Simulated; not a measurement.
What moves the pressure of In?

```xyz
1
Lattice="-1.6261 1.6261 2.4739 1.6261 -1.6261 2.4739 1.6261 1.6261 -2.4739" Properties=species:S:1:pos:R:3 pbc="T T T"
In    0.0000    0.0000    0.0000
```

The cell is COD entry 9017523, as deposited and not checked against the literature; nothing was relaxed.

All numbers below come from DFT, PBE, all-electron LAPW, scalar-relativistic.

The runs use a Γ-centred 14×14×14 k mesh, Fermi–Dirac smearing of 0.05 eV, basis error target 0.5 meV/atom, no spin polarisation.

Spin–orbit coupling is off unless a change turns it on.

In this reference run the pressure is 1.9 GPa (positive in compression). Each change below is made alone, on the same k mesh, with fractional coordinates held unless an atom is moved; x, y and z are the Cartesian axes.

Task: Order the changes by the shift of the pressure, most negative first.
A. no relativity
B. functional lda
C. functional r2scan
D. spin-orbit coupling on
E. volume scaled by 0.98
F. volume scaled by 1.02

Result: B (-4.6 GPa), C (-1.8 GPa), F (-0.9 GPa), D (-0.1 GPa), A (+0.5 GPa), E (+1.0 GPa).

Run times: 7 timed runs behind this took 6.5 to 52 s of wall time each (median 17 s), on one thread of AMD EPYC 9R45 (Zen 5), where recorded. Launch command of the longest: `dft run input.yaml --threads 1 --pin off --max-ram 2048MiB --backend cpu --events-out ev --progress --plain --runs-dir out`. Some hosts were shared, and the program was a development build.
